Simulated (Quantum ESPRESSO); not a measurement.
# PbSe (Fm-3m): a volume series of phonon spectra, part 3 of 6

Which modes of PbSe drive its thermal expansion?

Measurements to reproduce:
- heat capacity C_P per formula unit 50 J/mol/K near room temperature (given in “The role of ionized impurity scattering on the thermoelectric performances of rock salt AgPbmSnSe2+m”, 2016, arxiv:1604.03822)

Quantum ESPRESSO 7.5; DFT LDA, scalar-relativistic, plane waves, GBRV ultrasoft pseudopotentials.

So far. Step 2 (Probe on a coarse mesh): The start is under -2.3 GPa at this level and looks like an insulator or semiconductor on this mesh. Step 3 (Relaxation): After the last step pw.x solved the final cell once more on a basis chosen for it, which moves the energy without moving the atoms.

## 4. Self-consistent run

A tight ground state at this cell gives the energy of this member; its pressure is the stress at this cutoff, which can carry an offset from the finite basis.

File scf.in:

```
&control
   calculation = 'scf'
   prefix = 'x'
   outdir = './tmp'
   pseudo_dir = './pseudo'
   tprnfor = .true.
   tstress = .true.
/
&system
   ibrav = 0
   nat = 2
   ntyp = 2
   ecutwfc = 40.0
   ecutrho = 240.0
   occupations = 'smearing'
   smearing = 'gaussian'
   degauss = 0.002
/
&electrons
   conv_thr = 1.0d-12
   mixing_beta = 0.7
   electron_maxstep = 100
/
ATOMIC_SPECIES
 Pb    207.2000  Pb.upf
 Se     78.9710  Se.upf
CELL_PARAMETERS angstrom
     0.000000000    3.018090982    3.018090982
     3.018090982    0.000000000    3.018090982
     3.018090982    3.018090982    0.000000000
ATOMIC_POSITIONS crystal
 Pb     0.000000000   0.000000000   0.000000000
 Se     0.500000000   0.500000000   0.500000000
K_POINTS automatic
 10 10 10 0 0 0
```

The run is started by

```console
$ OMP_NUM_THREADS=1 mpirun -n 8 pw.x -nk 8 -in scf.in > scf.out
```

The log of the run:

```text
[banner, memory and clock lines left out]
Program PWSCF v.7.5

     Message from routine setup:
     using ibrav=0 with symmetry is DISCOURAGED, use correct ibrav instead

     G-vector sticks info

     bravais-lattice index     =            0
     lattice parameter (alat)  =       8.0658  a.u.
     unit-cell volume          =     371.0424 (a.u.)^3
     number of atoms/cell      =            2
     number of atomic types    =            2
     number of electrons       =        20.00
     number of Kohn-Sham states=           14
     kinetic-energy cutoff     =      40.0000  Ry
     charge density cutoff     =     240.0000  Ry
     scf convergence threshold =      1.0E-12
     mixing beta               =       0.7000
     number of iterations used =            8  plain     mixing
     Exchange-correlation= SLA  PZ   NOGX NOGC
                           (   1   1   0   0   0   0   0)

     celldm(1)=   8.065777  celldm(2)=   0.000000  celldm(3)=   0.000000
     celldm(4)=   0.000000  celldm(5)=   0.000000  celldm(6)=   0.000000

     crystal axes: (cart. coord. in units of alat)
               a(1) = (   0.000000   0.707107   0.707107 )
               a(2) = (   0.707107   0.000000   0.707107 )
               a(3) = (   0.707107   0.707107   0.000000 )

     reciprocal axes: (cart. coord. in units 2 pi/alat)
               b(1) = ( -0.707107  0.707107  0.707107 )
               b(2) = (  0.707107 -0.707107  0.707107 )
               b(3) = (  0.707107  0.707107 -0.707107 )

     PseudoPot. # 1 for Pb read from file:
     ./pseudo/Pb.upf
     Pseudo is Ultrasoft + core correction, Zval = 14.0
     Using radial grid of  899 points,  6 beta functions with:
                l(1) =   0
                l(2) =   0
                l(3) =   1
                l(4) =   1
                l(5) =   2
                l(6) =   2
     Q(r) pseudized with  6 coefficients,  rinner =    1.000   1.000   1.000
                                                       1.000   1.000

     PseudoPot. # 2 for Se read from file:
     ./pseudo/Se.upf
     Pseudo is Ultrasoft + core correction, Zval =  6.0
     Using radial grid of  877 points,  6 beta functions with:
                l(1) =   0
                l(2) =   0
                l(3) =   1
                l(4) =   1
                l(5) =   2
                l(6) =   2
     Q(r) pseudized with  8 coefficients,  rinner =    1.300   1.300   1.300
                                                       1.300   1.300

     atomic species   valence    mass     pseudopotential
     Pb               14.00   207.20000     Pb( 1.00)
     Se                6.00    78.97100     Se( 1.00)

     48 Sym. Ops., with inversion, found

   Cartesian axes

     site n.     atom                  positions (alat units)
         1        Pb     tau(   1) = (   0.0000000   0.0000000   0.0000000  )
         2        Se     tau(   2) = (   0.7071068   0.7071068   0.7071068  )

     number of k points=    47  Gaussian smearing, width (Ry)=  0.0020
                       cart. coord. in units 2pi/alat
        k(    1) = (   0.0000000   0.0000000   0.0000000), wk =   0.0020000
        k(    2) = (   0.0707107   0.0707107  -0.0707107), wk =   0.0160000
        k(    3) = (   0.1414214   0.1414214  -0.1414214), wk =   0.0160000
        k(    4) = (   0.2121320   0.2121320  -0.2121320), wk =   0.0160000
        k(    5) = (   0.2828427   0.2828427  -0.2828427), wk =   0.0160000
        k(    6) = (  -0.3535534  -0.3535534   0.3535534), wk =   0.0080000
        k(    7) = (   0.1414214  -0.0000000   0.0000000), wk =   0.0120000
        k(    8) = (   0.2121320   0.0707107  -0.0707107), wk =   0.0480000
        k(    9) = (   0.2828427   0.1414214  -0.1414214), wk =   0.0480000
        k(   10) = (   0.3535534   0.2121320  -0.2121320), wk =   0.0480000
        k(   11) = (  -0.2828427  -0.4242641   0.4242641), wk =   0.0480000
        k(   12) = (  -0.2121320  -0.3535534   0.3535534), wk =   0.0480000
        k(   13) = (  -0.1414214  -0.2828427   0.2828427), wk =   0.0480000
        k(   14) = (  -0.0707107  -0.2121320   0.2121320), wk =   0.0480000
        k(   15) = (   0.0000000  -0.1414214   0.1414214), wk =   0.0240000
        k(   16) = (   0.2828427  -0.0000000   0.0000000), wk =   0.0120000
[...]
k(   40) = (   0.0000000  -0.2828427   0.4242641), wk =   0.0480000
        k(   41) = (  -0.1414214  -0.5656854   0.7071068), wk =   0.0480000
        k(   42) = (  -0.0707107  -0.4949747   0.6363961), wk =   0.0960000
        k(   43) = (   0.0000000  -0.4242641   0.5656854), wk =   0.0480000
        k(   44) = (  -0.7071068   0.1414214   0.0000000), wk =   0.0240000
        k(   45) = (  -0.1414214  -0.4242641   0.7071068), wk =   0.0480000
        k(   46) = (  -0.0707107  -0.3535534   0.6363961), wk =   0.0480000
        k(   47) = (  -0.7071068   0.2828427   0.0000000), wk =   0.0240000

     Dense  grid:    23289 G-vectors     FFT dimensions: (  40,  40,  40)

     Smooth grid:    12627 G-vectors     FFT dimensions: (  36,  36,  36)

     Check: negative core charge=   -0.000003

     Initial potential from superposition of free atoms

     starting charge      19.9981, renormalised to      20.0000

     negative rho (up, down):  1.676E-02 0.000E+00
     Starting wfcs are   13 randomized atomic wfcs +    1 random wfcs

     per-process dynamical memory:    27.5 Mb

     Self-consistent Calculation

     iteration #  1     ecut=    40.00 Ry     beta= 0.70
     Davidson diagonalization with overlap
     ethr =  1.00E-02,  avg # of iterations =  3.7

     Threshold (ethr) on eigenvalues was too large:
     Diagonalizing with lowered threshold

     Davidson diagonalization with overlap
     ethr =  3.20E-04,  avg # of iterations =  1.2

     negative rho (up, down):  1.582E-02 0.000E+00

     total energy              =    -207.26880528 Ry
     estimated scf accuracy    <       0.06278478 Ry

     iteration #  2     ecut=    40.00 Ry     beta= 0.70
     Davidson diagonalization with overlap
     ethr =  3.14E-04,  avg # of iterations =  2.2

     negative rho (up, down):  1.628E-02 0.000E+00

     total energy              =    -207.28486560 Ry
     estimated scf accuracy    <       0.04351582 Ry

     iteration #  3     ecut=    40.00 Ry     beta= 0.70
     Davidson diagonalization with overlap
     ethr =  2.18E-04,  avg # of iterations =  2.0

     negative rho (up, down):  1.622E-02 0.000E+00

     total energy              =    -207.29455125 Ry
     estimated scf accuracy    <       0.00031308 Ry

     iteration #  4     ecut=    40.00 Ry     beta= 0.70
[...]
-8.3016  -8.3016  -8.2988  -8.2988  -8.2988  -5.4944   2.1238   6.4545
     6.4545   6.4545  13.1907  13.1907  13.1907  14.9218

          k = 0.0707 0.0707-0.0707 (  1570 PWs)   bands (ev):

    -8.3042  -8.3042  -8.2984  -8.2953  -8.2953  -5.4121   1.8306   6.4837
     6.4837   6.6631  12.3925  12.6984  12.6984  14.7431

          k = 0.1414 0.1414-0.1414 (  1576 PWs)   bands (ev):

    -8.3117  -8.3117  -8.2975  -8.2854  -8.2854  -5.1765   1.1300   6.5708
     6.5708   7.1200  11.1267  11.7656  11.7656  14.7174

          k = 0.2121 0.2121-0.2121 (  1585 PWs)   bands (ev):

    -8.3210  -8.3210  -8.2968  -8.2730  -8.2730  -4.8307   0.3147   6.7059
     6.7059   7.5993  10.0267  10.8832  10.8832  15.1975

          k = 0.2828 0.2828-0.2828 (  1586 PWs)   bands (ev):

    -8.3286  -8.3286  -8.2965  -8.2630  -8.2630  -4.4796  -0.3638   6.8484
     6.8484   8.0485   9.1747  10.2535  10.2535  15.8223

          k =-0.3536-0.3536 0.3536 (  1568 PWs)   bands (ev):

    -8.3314  -8.3314  -8.2964  -8.2591  -8.2591  -4.3176  -0.6417   6.9145
     6.9145   8.5197   8.5614  10.0196  10.0196  15.8252

          k = 0.1414-0.0000 0.0000 (  1571 PWs)   bands (ev):

    -8.3095  -8.3009  -8.2994  -8.2938  -8.2938  -5.3834   1.7753   6.2968
     6.2968   7.0624  11.5813  13.0492  13.0492  14.1609

          k = 0.2121 0.0707-0.0707 (  1575 PWs)   bands (ev):

    -8.3201  -8.3023  -8.3013  -8.2876  -8.2842  -5.1957   1.2914   6.1967
     6.2579   7.5134  10.5322  12.4451  12.6327  14.0779

          k = 0.2828 0.1414-0.1414 (  1584 PWs)   bands (ev):

    -8.3318  -8.3103  -8.2989  -8.2795  -8.2715  -4.8815   0.5793   6.2148
     6.3462   7.6874   9.8529  11.6178  11.8581  14.4266

          k = 0.3536 0.2121-0.2121 (  1590 PWs)   bands (ev):

    -8.3405  -8.3193  -8.2960  -8.2710  -8.2616  -4.5217  -0.1147   6.3594
     6.3841   7.5947   9.5886  11.0659  11.0868  15.2006

          k =-0.2828-0.4243 0.4243 (  1571 PWs)   bands (ev):

    -8.3429  -8.3260  -8.2941  -8.2648  -8.2582  -4.2802  -0.5295   6.2167
     6.6021   7.6804   9.3493  10.4907  10.9985  15.8241

          k =-0.2121-0.3536 0.3536 (  1585 PWs)   bands (ev):

    -8.3382  -8.3279  -8.2938  -8.2635  -8.2625  -4.3357  -0.4470   5.9759
     6.8543   7.9997   9.0999  10.1966  11.3294  15.8227

          k =-0.1414-0.2828 0.2828 (  1586 PWs)   bands (ev):

    -8.3279  -8.3245  -8.2950  -8.2727  -8.2679  -4.6416   0.0770   5.8444
     6.9761   8.0685   9.3217  10.3343  11.8451  15.4243

          k =-0.0707-0.2121 0.2121 (  1585 PWs)   bands (ev):

    -8.3174  -8.3160  -8.2969  -8.2846  -8.2766  -5.0001   0.7884   5.8896
     6.9037   7.6744  10.1847  10.9253  12.3823  14.9775

          k = 0.0000-0.1414 0.1414 (  1560 PWs)   bands (ev):

    -8.3097  -8.3068  -8.2985  -8.2931  -8.2869  -5.2772   1.4456   6.1252
     6.7086   7.1245  11.3365  11.8143  12.7936  14.8104

          k = 0.2828-0.0000 0.0000 (  1571 PWs)   bands (ev):

    -8.3397  -8.3066  -8.2937  -8.2807  -8.2807  -5.0560   1.1781   5.9049
     5.9049   7.4811  10.2694  13.0882  13.0882  13.2203

          k = 0.3536 0.0707-0.0707 (  1581 PWs)   bands (ev):

[...]
k = 0.4243 0.1414-0.1414 (  1590 PWs)   bands (ev):

[...]
k =-0.2121-0.4950 0.4950 (  1583 PWs)   bands (ev):

[...]
k =-0.1414-0.4243 0.4243 (  1572 PWs)   bands (ev):

[...]
k =-0.0707-0.3536 0.3536 (  1583 PWs)   bands (ev):

[...]
k = 0.0000-0.2828 0.2828 (  1580 PWs)   bands (ev):

[...]
k = 0.4243 0.0000-0.0000 (  1588 PWs)   bands (ev):

[...]
k = 0.4950 0.0707-0.0707 (  1592 PWs)   bands (ev):

[...]
k =-0.1414-0.5657 0.5657 (  1597 PWs)   bands (ev):

[...]
k =-0.0707-0.4950 0.4950 (  1587 PWs)   bands (ev):

[...]
k =-0.0000-0.4243 0.4243 (  1582 PWs)   bands (ev):

[...]
k = 0.5657-0.0000 0.0000 (  1596 PWs)   bands (ev):

[...]
k =-0.0707-0.6364 0.6364 (  1596 PWs)   bands (ev):

[...]
k = 0.0000-0.5657 0.5657 (  1596 PWs)   bands (ev):

[...]
k =-0.7071 0.0000 0.0000 (  1588 PWs)   bands (ev):

[...]
k = 0.2828 0.1414 0.0000 (  1583 PWs)   bands (ev):

[...]
k = 0.3536 0.2121-0.0707 (  1582 PWs)   bands (ev):

[...]
k =-0.2828-0.4243 0.5657 (  1587 PWs)   bands (ev):

[...]
k =-0.2121-0.3536 0.4950 (  1578 PWs)   bands (ev):

[...]
k = 0.4243 0.1414-0.0000 (  1587 PWs)   bands (ev):

[...]
k =-0.2121-0.4950 0.6364 (  1594 PWs)   bands (ev):

[...]
k =-0.1414-0.4243 0.5657 (  1585 PWs)   bands (ev):

[...]
k =-0.0707-0.3536 0.4950 (  1578 PWs)   bands (ev):

[...]
k = 0.0000-0.2828 0.4243 (  1590 PWs)   bands (ev):

    -8.3665  -8.3132  -8.2926  -8.2703  -8.2647  -4.3238   0.0498   4.7286
[...]
k =-0.1414-0.5657 0.7071 (  1587 PWs)   bands (ev):

    -8.4328  -8.3126  -8.2886  -8.2551  -8.2499  -4.0544   0.4958   4.0514
[...]
k =-0.0707-0.4950 0.6364 (  1592 PWs)   bands (ev):

    -8.4308  -8.3048  -8.2949  -8.2614  -8.2471  -3.9049   0.3014   3.6843
[...]
k = 0.0000-0.4243 0.5657 (  1590 PWs)   bands (ev):

    -8.4116  -8.3045  -8.2914  -8.2723  -8.2503  -3.9114   0.0585   3.8111
     4.9397   7.0686  10.6779  12.6783  13.6420  15.1807

          k =-0.7071 0.1414 0.0000 (  1594 PWs)   bands (ev):

    -8.4539  -8.3145  -8.2853  -8.2521  -8.2443  -3.8643   0.6346   3.2819
     4.7679   5.7279  12.2844  12.8561  14.3908  14.4942

          k =-0.1414-0.4243 0.7071 (  1586 PWs)   bands (ev):

    -8.4086  -8.3042  -8.2949  -8.2708  -8.2501  -3.9830   0.1099   4.3627
     4.4055   7.3308  10.4418  12.9772  13.1472  15.4150

          k =-0.0707-0.3536 0.6364 (  1588 PWs)   bands (ev):

    -8.4131  -8.3055  -8.2838  -8.2824  -8.2472  -3.8936   0.0962   4.1193
     4.2163   7.6374  10.1393  13.2126  13.3464  15.8174

          k =-0.7071 0.2828 0.0000 (  1598 PWs)   bands (ev):

    -8.4272  -8.2996  -8.2959  -8.2721  -8.2443  -3.8481   0.2667   3.6749
     4.2312   7.2384  10.7417  13.0061  13.7810  15.4969

     the Fermi energy is     8.5406 ev

!    total energy              =    -207.29465678 Ry
     estimated scf accuracy    <          3.4E-13 Ry
     smearing contrib. (-TS)   =      -0.00000503 Ry
     internal energy E=F+TS    =    -207.29465175 Ry

     The total energy is F=E-TS. E is the sum of the following terms:
     one-electron contribution =     -37.48422014 Ry
     hartree contribution      =      31.92664854 Ry
     xc contribution           =     -92.43642659 Ry
     ewald contribution        =    -109.30065357 Ry

     convergence has been achieved in  15 iterations

     negative rho (up, down):  1.643E-02 0.000E+00

     Forces acting on atoms (cartesian axes, Ry/au):

     atom    1 type  1   force =    -0.00000000   -0.00000000    0.00000000
     atom    2 type  2   force =     0.00000000    0.00000000   -0.00000000

     Total force =     0.000000     Total SCF correction =     0.000000

     Computing stress (Cartesian axis) and pressure

     negative rho (up, down):  1.643E-02 0.000E+00
          total   stress  (Ry/bohr**3)                   (kbar)     P=        0.10
   0.00000067  -0.00000000  -0.00000000            0.10       -0.00       -0.00
  -0.00000000   0.00000067  -0.00000000           -0.00        0.10       -0.00
  -0.00000000  -0.00000000   0.00000067           -0.00       -0.00        0.10

     XML data file, charge density, pseudopotentials, collected wavefunctions
```

Wall time 6.7 s (8 MPI ranks of Arm Neoverse V1, shared host).

On a basis chosen for the relaxed cell the pressure is 0.01 GPa, small enough for phonons.

(Part 3 of 6 ends here.)

[Logs are printed without paths, hosts, clocks, repeated set-up lines and the standing remarks that a program may print on its own settings, such as how far it seeks lower states.]

[Hosts, paths, dates, database ids (printed as entryN), source tags and the programs' standing remarks are cut or masked in the printed files.]

[A step with changed settings may run another functional than the one named; its input shows which.]

[Of the runs on displaced cells, only some may be shown.]
